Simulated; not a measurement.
# LaOF (R-3m): exact exchange against the cheap answer (a further series), part 2 of 2

How far do hybrid functionals move LaOF (R-3m) from its cheap description, and at what price?

DFT at several levels, plane waves, PAW.

### 3 HSE06 form (fraction 0.45, screening 0.3 Å⁻¹)

input.yaml

```yaml
crystal:
  lattice:
    - [2.0238728806, 1.1684835524, 6.7575044534]
    - [-2.0238728806, 1.1684835524, 6.7575044534]
    - [0.0, -2.3369671048, 6.7575044534]
  atoms:
    - { symbol: La, position: [0.2415203403, 0.2415203403, 0.2415203403] }
    - { symbol: La, position: [0.7584796597, 0.7584796597, 0.7584796597] }
    - { symbol: O, position: [0.1231081846, 0.1231081846, 0.1231081846] }
    - { symbol: O, position: [0.8768918154, 0.8768918154, 0.8768918154] }
    - { symbol: F, position: [0.3709821434, 0.3709821434, 0.3709821434] }
    - { symbol: F, position: [0.6290178566, 0.6290178566, 0.6290178566] }
basis:
  ecutwfc: 420
  ecutrho_ratio: 4
kpoints:
  mp_grid: { grid: [4, 4, 4] }
hamiltonian:
  xc: { preset: hse06, exx: { coeff: 0.45, omega: 0.3 } }
scf:
  occupations: { method: gaussian, width: 0.05 }
  n_extra_bands: 15
output:
  forces: true
  stress: true
  eigenvalues: true
  populations: true
  hubbard: { sites: [{ species: La, l: f }] }
  dos: { projected: true, de: 0.02 }
```

Launch:

```console
$ dft run input.yaml --threads 8 --pin off --max-ram 12288MiB --backend cpu --events-out ev --progress --plain --runs-dir out
```

Standard output:

```text
Warning: output.stress: scf.convergence.dr2_threshold = 1e-7 eV (the SCF's general default) is looser than the 6e-10 eV advised for a printed stress (1e-10 eV for each atom of the cell: 6). What an SCF threshold leaves in a stress goes as its square root, and in the free energy as the threshold itself, and one threshold admits the most on a small cell: of the crystals measured, under no hybrid functional and no lock of the moments, on runs that ended without the residual-converged pass, on stresses that held no estimate of that error, the worst erred by over 100 MPa in a component at 1e-7 eV an atom and by under 5 at 1e-10. Set scf.convergence.dr2_threshold to 6e-10 eV or tighter. The threshold is an SCF's pass mark: one that does not reach it within its budget of iterations ends unconverged, or closes short of it on a stop that the run arms, and scf.convergence.dr2_threshold's page says what that costs each kind of run
Warning: output.stress: scf.exx.energy_threshold = 1e-6 eV is looser than the 6e-8 eV advised for a stress under a hybrid functional (1e-8 eV for each atom of the cell: 6). Every SCF of the exchange loop can meet its threshold on dr2 while the loop round them stops early: no threshold on dr2 bounds what that leaves in the stress. Set scf.exx.energy_threshold to 6e-8 eV or tighter. The threshold is the loop's pass mark: a loop that does not reach it within its budget of cycles ends unconverged, and scf.exx.energy_threshold's page has the law
Warning: RAYON_NUM_THREADS=8 ignored (pool sized by the plan → 8); use --threads N
basis.fft_grid_basis auto: the FFT boxes are laid along the combinations [[1, 0, -1], [0, 1, -1], [0, 0, 1]] of the cell's own vectors, 4.048, 4.048 and 7.150 Å long. The dense box has 30×30×48 points. Along the cell's own vectors, as sized, it would have 48×48×48, 2.56 times as many. Of the 12 symmetry operations that the crystal satisfies within crystal.symmetry.tolerance (time reversal apart; of a slab, those that keep its plane) the dense box along the cell's own vectors carries 12, and the one as laid loses 8 of those. basis.fft_grid_basis: typed keeps the cell's own vectors: state it where this run's energies or levels are differenced outside the engine with another run's, or held beside a run that keeps those vectors.
La: projections on atomic orbitals take those of the free atom [Kr 4d10] 4f0 5s2 5p6 5d1 6s2, of charge +0.00 (hamiltonian.pseudopotentials.projection_atoms); the dataset's partial waves leave at most 1.9e-5 of an orbital's norm unspanned inside its sphere
scf.n_extra_bands = 15 over 24 filled bands (N_el = 48.0): the run solves 39 bands
Engine: dft, aarch64-unknown-linux-gnu
Pseudopotentials: kind: paw
Pseudopotential: La, paw, valence charge 11, recommended cutoff 420 eV (normal), La.paw
Pseudopotential: O, paw, valence charge 6, recommended cutoff 420 eV (normal), O.paw
Pseudopotential: F, paw, valence charge 7, recommended cutoff 420 eV (normal), F.paw
Functional definition: unnamed
  parameter a_1 = 0.45
  parameter omega_1 = 0.3/angstrom
  exchange = pbe_x + (-a_1)*pbe_x_sr(omega_1) + a_1*exact_x_sr(omega_1)
  correlation = pbe_c
Crystal: 6 atoms, lattice volume = 95.883 Å³
Basis set: ecut = 420 eV, 1889 PW (Γ), FFT grids on a1−a3, a2−a3, a3, exchange–correlation on 60×60×96 points (8 copies of the dense FFT grid, shifted against one another)
Bands: 39, of which v1, the nominal top of the filled ones, is band 24 counted from 1 (23 counted from 0)
Symmetry: 12 space group operations
Space group: R-3m (ITA 166), of the structure as read, at distance tolerance 4.6e-5 Å
k-points: 13 of 64
Non-local potential: La, projectors of the file, l = 0: 3, l = 1: 2, l = 2: 2, l = 3: 3
Non-local potential: O, projectors of the file, l = 0: 2, l = 1: 2, l = 2: 1
Non-local potential: F, projectors of the file, l = 0: 2, l = 1: 2, l = 2: 1
PAW form: soft (Blöchl's): semilocal exchange-correlation on the pseudo side does not see the compensation charge
PAW frozen core: La, regenerated for the run's functional, and the local potential with it (the file was generated under x = pbe(κ = 0.804, μ = 0.2195149727645171), c = pbe(β = 0.06672455060314922))
PAW frozen core: O, regenerated for the run's functional, and the local potential with it (the file was generated under x = pbe(κ = 0.804, μ = 0.2195149727645171), c = pbe(β = 0.06672455060314922))
PAW frozen core: F, regenerated for the run's functional, and the local potential with it (the file was generated under x = pbe(κ = 0.804, μ = 0.2195149727645171), c = pbe(β = 0.06672455060314922))
PAW one-centre angular grid: La, 590 points (default); XC on 64 Gauss nodes
PAW one-centre angular grid: O, 110 points (default); XC on 96 Gauss nodes
PAW one-centre angular grid: F, 110 points (default); XC on 64 Gauss nodes
Initial density: superposition of atomic densities (neutral atoms: chi_scale 0, normalization atom), corrected by the library's trained network
Initial wavefunctions: pseudopotential atomic-orbital guess
Functional: x = pbe(κ = 0.804, μ = 0.2195149727645171), c = pbe(β = 0.06672455060314922), warm-up for x = pbe(κ = 0.804, μ = 0.2195149727645171) + 0.45 (exact − pbe) at short range (hse, ω = 0.3 Å⁻¹), c = pbe(β = 0.06672455060314922)
SCF iter   1: F=—  HF=-15264.358482 eV  |F-HF|=—  |Δ(HF+E_count)|=         —  Δρ=1.95e-3  dr2=2.24e-3  ethr=1.77e-3  ⟨swp⟩=5.1  Hψ=2213  notcnv=0
preconditioner: auto → none  [insulator: Δε(μ)=4.616 eV  Ē_g=13.690 eV  σ=0.050 eV  W_gap=1.00  n_scr=28 (ndim 8)  ℏωp=25.2 eV  f_vac=0.072  D(μ)=0.00/eV (n_scr^D=0)]
SCF iter   2: F=-15264.362686 eV  HF=-15264.362578 eV  |F-HF|=1.08e-4  |Δ(HF+E_count)|=   4.10e-3  Δρ=1.12e-3  dr2=7.02e-4  ethr=4.67e-6  ⟨swp⟩=4.5  Hψ=1740  notcnv=0
SCF 1 stopped early in 2 iterations: F = -15264.362686 eV  dr2 = 7.02e-4
Initial density: handed on by an earlier stage of this run
Initial wavefunctions: those handed on with the density
Functional: x = pbe(κ = 0.804, μ = 0.2195149727645171) + 0.45 (exact − pbe) at short range (hse, ω = 0.3 Å⁻¹), c = pbe(β = 0.06672455060314922)
Exchange kernel: α = 0.4500, screened, ω = 0.3000 Å⁻¹, Wigner–Seitz truncation, v(0) = 502.5348 eV·Å³, q-mesh 4×4×4, nearest image of the exchange supercell L = 16.19 Å, pair-density grid 24×24×48, without the augmentation charges, whose exchange is taken in its separable form by FFT convolution over the k-point mesh (the finest that the files' search goes to), smooth part of the exact exchange by density-matrix convolution
Frozen-core exchange: fock
SCF iter   1: F=—  HF=-15279.844574 eV  |F-HF|=—  |Δ(HF+E_count)|=         —  Δρ=1.68e-2  dr2=4.36e-1  ethr=1.46e-5  ⟨swp⟩=12.4  Hψ=3293  notcnv=0
preconditioner: auto → none  [insulator: Δε(μ)=7.377 eV  Ē_g=20.202 eV  σ=0.050 eV  W_gap=1.00  n_scr=28 (ndim 8)  ℏωp=25.2 eV  f_vac=0.071  D(μ)=0.00/eV (n_scr^D=0)]
SCF iter   2: F=—  HF=-15279.693434 eV  |F-HF|=—  |Δ(HF+E_count)|=   1.51e-1  Δρ=1.24e-2  dr2=7.72e-2  ethr=1.46e-5  ⟨swp⟩=10.5  Hψ=2546  notcnv=0
SCF iter   3: F=—  HF=-15279.785429 eV  |F-HF|=—  |Δ(HF+E_count)|=   9.20e-2  Δρ=4.92e-3  dr2=2.00e-2  ethr=1.46e-5  ⟨swp⟩=6.6  Hψ=2126  notcnv=0
SCF iter   4: F=—  HF=-15279.777262 eV  |F-HF|=—  |Δ(HF+E_count)|=   8.17e-3  Δρ=1.95e-3  dr2=3.83e-3  ethr=1.46e-5  ⟨swp⟩=4.4  Hψ=1549  notcnv=0
SCF iter   5: F=—  HF=-15279.787498 eV  |F-HF|=—  |Δ(HF+E_count)|=   1.02e-2  Δρ=2.41e-3  dr2=5.31e-3  ethr=4.06e-6  ⟨swp⟩=5.1  Hψ=1889  notcnv=0
iter 6 solved again at ethr=4.02e-7 eV; its pass at ethr=4.06e-6 eV (dr2=1.93e-4 eV) is discarded
SCF iter   6: F=—  HF=-15279.785921 eV  |F-HF|=—  |Δ(HF+E_count)|=   1.58e-3  Δρ=5.14e-4  dr2=2.18e-4  ethr=4.02e-7  ⟨swp⟩=2.8  Hψ=1992  notcnv=0
SCF iter   7: F=-15279.785841 eV  HF=-15279.785870 eV  |F-HF|=2.88e-5  |Δ(HF+E_count)|=   5.09e-5  Δρ=1.82e-4  dr2=4.62e-5  ethr=4.02e-7  ⟨swp⟩=4.1  Hψ=1044  notcnv=0
SCF 2 stopped early in 7 iterations: F = -15279.785841 eV  dr2 = 4.62e-5
  Residual-converged pass: ⟨swp⟩=5.0  Hψ=1507  notcnv=0  max |occ|·‖R‖ = 6.6e-6 eV (tolerance 6.7e-6 eV)  dr2=5.00e-5  dr2_onsite=1.70e-6  max |Δocc| = 0.0e0
hybrid outer 1: dexx = +1.347e-1 eV, tail = 8.06e-4 eV
Exchange kernel: α = 0.4500, screened, ω = 0.3000 Å⁻¹, Wigner–Seitz truncation, v(0) = 502.5348 eV·Å³, q-mesh 4×4×4, nearest image of the exchange supercell L = 16.19 Å, pair-density grid 24×24×48, without the augmentation charges, whose exchange is taken in its separable form by FFT convolution over the k-point mesh (the finest that the files' search goes to), smooth part of the exact exchange by density-matrix convolution
Frozen-core exchange: fock
SCF iter   1: F=—  HF=-15279.778767 eV  |F-HF|=—  |Δ(HF+E_count)|=         —  Δρ=1.48e-4  dr2=1.63e-5  ethr=8.40e-6  ⟨swp⟩=7.5  Hψ=1783  notcnv=0
preconditioner: auto → none  [insulator: Δε(μ)=7.107 eV  Ē_g=19.312 eV  σ=0.050 eV  W_gap=1.00  n_scr=28 (ndim 8)  ℏωp=25.2 eV  f_vac=0.082  D(μ)=0.00/eV (n_scr^D=0)]
SCF iter   2: F=—  HF=-15279.778782 eV  |F-HF|=—  |Δ(HF+E_count)|=   1.50e-5  Δρ=8.19e-5  dr2=4.35e-6  ethr=2.89e-8  ⟨swp⟩=5.6  Hψ=1840  notcnv=0
SCF iter   3: F=—  HF=-15279.778781 eV  |F-HF|=—  |Δ(HF+E_count)|=   1.19e-6  Δρ=3.73e-5  dr2=5.11e-7  ethr=8.14e-9  ⟨swp⟩=3.0  Hψ=920  notcnv=0
SCF iter   4: F=—  HF=-15279.778782 eV  |F-HF|=—  |Δ(HF+E_count)|=   8.09e-7  Δρ=1.41e-5  dr2=1.70e-7  ethr=8.93e-10  ⟨swp⟩=6.1  Hψ=1999  notcnv=0
SCF iter   5: F=—  HF=-15279.778782 eV  |F-HF|=—  |Δ(HF+E_count)|=   5.48e-8  Δρ=8.02e-7  dr2=4.71e-9  ethr=3.38e-10  ⟨swp⟩=3.8  Hψ=965  notcnv=0
SCF iter   6: F=—  HF=-15279.778782 eV  |F-HF|=—  |Δ(HF+E_count)|=   3.50e-8  Δρ=3.10e-6  dr2=7.88e-9  ethr=1.00e-12  ⟨swp⟩=5.2  Hψ=1932  notcnv=0
SCF iter   7: F=-15279.778782 eV  HF=-15279.778782 eV  |F-HF|=1.82e-11  |Δ(HF+E_count)|=   2.40e-9  Δρ=1.28e-7  dr2=8.61e-11  ethr=1.00e-12  ⟨swp⟩=5.5  Hψ=1368  notcnv=0
SCF 3 converged in 7 iterations: F = -15279.778782 eV  dr2 = 8.61e-11
  Residual-converged pass: ⟨swp⟩=2.7  Hψ=824  notcnv=0  max |occ|·‖R‖ = 7.5e-7 eV (tolerance 7.7e-7 eV)  dr2=8.65e-11  dr2_onsite=8.97e-13  max |Δocc| = 0.0e0
hybrid outer 2: dexx = +1.919e-5 eV, tail = 5.58e-7 eV, Δε = 8.34e-3 eV (about 3.22e-4 eV left of the loop's levels), ΔF = 9.19e-3 eV/Å (tail 2.51e-3)
Exchange kernel: α = 0.4500, screened, ω = 0.3000 Å⁻¹, Wigner–Seitz truncation, v(0) = 502.5348 eV·Å³, q-mesh 4×4×4, nearest image of the exchange supercell L = 16.19 Å, pair-density grid 24×24×48, without the augmentation charges, whose exchange is taken in its separable form by FFT convolution over the k-point mesh (the finest that the files' search goes to), smooth part of the exact exchange by density-matrix convolution
Frozen-core exchange: fock
SCF iter   1: F=—  HF=-15279.778782 eV  |F-HF|=—  |Δ(HF+E_count)|=         —  Δρ=9.83e-6  dr2=6.97e-8  ethr=5.82e-9  ⟨swp⟩=8.9  Hψ=2009  notcnv=0
preconditioner: auto → none  [insulator: Δε(μ)=7.107 eV  Ē_g=19.297 eV  σ=0.050 eV  W_gap=1.00  n_scr=28 (ndim 8)  ℏωp=25.2 eV  f_vac=0.082  D(μ)=0.00/eV (n_scr^D=0)]
SCF iter   2: F=-15279.778782 eV  HF=-15279.778782 eV  |F-HF|=4.73e-11  |Δ(HF+E_count)|=   2.30e-8  Δρ=1.58e-6  dr2=1.69e-9  ethr=1.35e-10  ⟨swp⟩=4.0  Hψ=999  notcnv=0
SCF 4 converged in 2 iterations: F = -15279.778782 eV  dr2 = 1.69e-9
  Residual-converged pass: ⟨swp⟩=4.0  Hψ=1183  notcnv=0  max |occ|·‖R‖ = 1.6e-6 eV (tolerance 1.7e-6 eV)  dr2=1.65e-9  dr2_onsite=2.72e-10  max |Δocc| = 0.0e0
hybrid outer 3: dexx = +1.217e-8 eV, tail = 4.51e-9 eV, Δε = 3.12e-4 eV (about 4.26e-5 eV left of the loop's levels), ΔF = 6.91e-4 eV/Å (tail 4.29e-4)
hybrid SCF converged: 3 outer / 16 inner (+2 warm-up), last move |dexx| = 1.22e-8 eV, tail = 4.51e-9 eV
Stability not checked: this state was not tested for a lower state beside it, because the functional holds exact exchange (a hybrid, or Hartree-Fock), whose exchange loop this test does not read (fock_operator; see scf.lower_state_search)
Free energy (F): -15279.778782 eV
Frozen-core exchange: fock
Harris-Foulkes:  -15279.778782 eV  (|F-HF|=4.73e-11)
Internal energy: -15279.778782 eV  (E = F + TS)
E sigma→0 (E₀):  -15279.778782 eV
Fermi energy:    10.079126 eV
--- Per-component energies (eV) ---
  E_band       = -229.946192
  E_kinetic    = 1160.451843
  E_local      = -2447.747068  (includes V_loc(G=0)·N_el)
  E_nonlocal   = 421.229064
  E_hartree    = 905.670590
  E_xc         = -395.776922
  E_vxc        = -453.219618  (∫ρ·V_xc dr)
  E_exx        = -231.878138  (= α·E_x^exact, valence–valence)
  E_paw        = -11528.722865  (= ΣΔE_a)
  E_vpaw       = -258.254748  (= ΣTr[D̂ρ^β])
  E_aug_tail   = 0.008901  (compensation charges beyond the density's cutoff)
  E_ewald      = -3162.190289
  E_core_change = -0.823876  (= ΣΔE_core)
  E_smearing   = -0.000000  (= −TS)
  E_closure    = -0.000023  (closes the sum)
  Σ components = -15279.778782   (vs F -15279.778782, Δ=-1.82e-12)
--- Forces (eV/Å), atoms counted from 1 ---
  atom   1  La    -0.00000000    -0.00000000    -0.15324022
  atom   2  La     0.00000000     0.00000000     0.15324022
  atom   3  O      0.00000000    -0.00000000    -0.01869059
  atom   4  O      0.00000000     0.00000000     0.01869059
  atom   5  F      0.00000000     0.00000000    -0.01108230
  atom   6  F      0.00000000    -0.00000000     0.01108230
  max |Σ_I F_I| component: 2.78e-17 eV/Å
--- Stress (GPa, compression-positive) ---
       -2.145093       0.000000       0.000000
        0.000000      -2.145093      -0.000000
        0.000000      -0.000000      -2.213301
  P = ⅓ Tr σ = -2.1678 GPa (-21.678 kbar)
--- Band table (eV; the first three rows and the last of 13) ---
  k-point 0: bands = ["-26.3278", "-26.1004", "-19.2556", "-18.9039", "-12.2595", "-11.3314", "-7.8659", "-7.8659", "-7.6189", "-7.6189", "-7.5951", "-6.8726", "1.2406", "1.3937", "1.3937", "2.0897", "2.0897", "2.4187", "5.0995", "5.0995", "5.1016", "5.3352", "5.3352", "6.2059", "13.9741", "15.0638", "15.0638", "15.4179", "15.6619", "15.6619", "16.0973", "17.0064", "17.0064", "17.0975", "17.0975", "17.3705", "17.3817", "17.3966", "17.3966"]
  k-point 1: bands = ["-26.2254", "-26.0599", "-19.2643", "-19.0148", "-12.5271", "-11.9661", "-8.0020", "-7.8467", "-7.7809", "-7.6246", "-7.2554", "-6.5889", "1.4856", "1.5731", "1.6965", "2.3239", "2.3513", "2.3880", "4.7817", "5.1562", "5.2442", "5.5027", "5.7724", "6.1764", "14.1024", "14.9223", "15.2970", "15.5167", "15.9286", "16.4610", "16.8195", "16.9200", "16.9622", "17.0645", "17.1168", "17.2442", "17.2987", "17.3343", "17.3792"]
  k-point 2: bands = ["-26.0846", "-26.0533", "-19.2561", "-19.1496", "-12.7014", "-12.5392", "-8.1294", "-8.0229", "-7.9354", "-7.6585", "-6.8059", "-6.3149", "1.5629", "1.7331", "1.8971", "2.3020", "2.5277", "2.6105", "4.8926", "5.1816", "5.3252", "5.9883", "6.1440", "6.2608", "13.9345", "14.4901", "15.6641", "16.2142", "16.2922", "16.3496", "16.6586", "16.7313", "16.9589", "16.9662", "17.1246", "17.1441", "17.1534", "17.3421", "17.3501"]
  k-point 12: bands = ["-26.2623", "-26.1706", "-19.2399", "-18.9046", "-12.2802", "-11.3351", "-7.8129", "-7.8129", "-7.6770", "-7.6770", "-7.4598", "-7.0365", "1.5020", "1.5237", "1.5237", "1.9955", "1.9955", "2.4669", "4.8083", "5.0611", "5.0611", "5.3046", "5.3046", "6.0199", "14.5240", "15.0463", "15.0463", "15.7023", "15.7225", "15.7225", "16.9475", "16.9844", "17.0693", "17.0693", "17.1242", "17.1242", "17.3765", "17.3765", "17.3854"]
--- Löwdin populations: 6 sites ---
  site symbol       q [e]
     0     La      9.7290
     1     La      9.7290
     2      O      6.6968
     3      O      6.6968
     4      F      7.5079
     5      F      7.5079
  spilling = 0.002766 (of n_electrons = 48.000000)
--- Occupation matrices: 2 shells (Löwdin-built; ε = 2.00e-2, provisional) ---
  La0 f_4F: site group C3v (3m)
  La0 f_4F -      Tr n = 0.0946  λ = 0.010 0.010 0.011 0.011 0.011 0.012 0.030  [7× z3 0.14 E(0.57)]
  La1 f_4F: site group C3v (3m)
  La1 f_4F -      Tr n = 0.0946  λ = 0.010 0.010 0.011 0.011 0.011 0.012 0.030  [7× z3 0.14 E(0.57)]
  Tr n, λ and their labels are of the run-group-symmetrised matrices; stabiliser: 24 of 24 elements of G0×{1,Θ} (closed), max defect 1.6e-16 at τ = 4.2e-3
```

It took 17 s on 8 threads of Arm Neoverse V1, shared host; peak memory 1.8 GiB.

Result: volume 15.981 Å³/atom, pressure -2.17 GPa, mesh gap 7.11 eV.

The density of states, summed over windows 1 eV wide (valence-band top at zero):

```
from  to  total  F 2p  La 5d  O 2p  La 4f
  -6  -5   1.21  1.00   0.12  0.03   0.01
  -5  -4   9.47  8.34   0.53  0.21   0.05
  -4  -3   1.32  1.22   0.04  0.01   0.01
  -3  -2   0.00  0.00   0.00  0.00   0.00
  -2  -1   6.62  0.33   0.91  4.85   0.13
  -1   0   5.32  0.15   0.35  4.40   0.14
   0   1   0.07  0.00   0.00  0.06   0.00
   1   2   0.00  0.00   0.00  0.00   0.00
   2   3   0.00  0.00   0.00  0.00   0.00
   3   4   0.00  0.00   0.00  0.00   0.00
   4   5   0.00  0.00   0.00  0.00   0.00
   5   6   0.00  0.00   0.00  0.00   0.00
   6   7   0.00  0.00   0.00  0.00   0.00
   7   8   2.00  0.05   1.38  0.19   0.18
   8   9   3.41  0.09   2.59  0.11   0.27
   9  10   6.44  0.05   3.99  0.15   1.37
```

### 4 The sweep

The summary covers parts 1 to 2.

| level | exact exchange | gap on the mesh (eV) | change of gap (eV) | pressure (GPa) | wall time | CPU time |
| --- | --- | --- | --- | --- | --- | --- |
| PBE (earlier series) | 0.00 | 4.58 | 0 | 1.5 | 1.4 s | 4.9 s |
| HSE06 form (screening 0.15 Å⁻¹) | 0.25 | 6.50 | +1.92 | -0.7 | 14 s | 91 s |
| HSE06 form (fraction 0.45, screening 0.3 Å⁻¹) | 0.45 | 7.11 | +2.53 | -2.2 | 17 s | 1.8 min |

Changes count from PBE. Times are on 8 threads of Arm Neoverse V1, shared host; the hybrid runs also made densities of states.

Against 4.58 eV at PBE, the runs with exact exchange give 6.50 (HSE06 form (screening 0.15 Å⁻¹)) to 7.11 eV (HSE06 form (fraction 0.45, screening 0.3 Å⁻¹)). The pressure spans -2.2 to 1.5 GPa, negative where a level wants a smaller cell on this coarse mesh, whose own error is in all of them. The median run with exact exchange took 20 times the CPU time of the cheap one. Gaps are over this coarse mesh alone, and total energies of different levels can't be compared. The program warned that the SCF threshold is loose for the stress of this hybrid run.
